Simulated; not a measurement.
CoO: the effect of functional

CoO:

```
Co O
1.0
     1.61283    0.93117    2.58347
    -1.61283    0.93117    2.58347
     0.00000   -1.86234    2.58347
Co O
1 1
Direct
  0.99898 0.99898 0.99898
  0.75102 0.75102 0.75102
```

Measurements of this composition are mostly on another form, of space group No. 225.

The cell isn't the ideal one: volume scaled by 1.02.

Alike in all runs:

```yaml
Program: an electronic-structure code
Task: single point
Potentials_or_basis: all-electron LAPW, scalar-relativistic
Cutoff: 449 eV (chosen from the basis error)
Basis_error_allowed: 0.001 eV/atom
k_mesh: 10 × 10 × 10
Occupations: fermi-dirac, width 0.05 eV
Spin: collinear spin, ferromagnetic start
Starting_moments: "[2.0, 0.0] μB"
```

```tsv
functional	gap on the mesh (eV)	pressure (GPa)	moment (μB)
LDA	none	-17.3	2.74
PBEsol	none	-9.9	2.85
r2SCAN	?	?	?
```

**Question.** What does the run with functional r2SCAN give?

**Answer.** gap on the mesh 0.29 eV; pressure 1.4 GPa; moment 3.00 μB.

Caveats: a cell with one magnetic atom can't hold antiferromagnetic order, which such compounds often take; semilocal functionals often make such compounds metallic where correlation or magnetic order opens a gap, which also shifts bond lengths (some runs).

A k mesh can miss the band edges.

A gap of «none» marks a metal or a gap under the smearing width.

Wall time of the runs with 2 atoms in the input: LDA single point, 38 s on 2 threads of Arm Neoverse V2; PBEsol single point, 58 s on 2 threads of Arm Neoverse V1; r2SCAN single point, 65 s on 2 threads of Arm Neoverse V2. The times give a sense of scale, and aren't a controlled comparison. The hosts were shared, so the times are rough. The program was a development build.
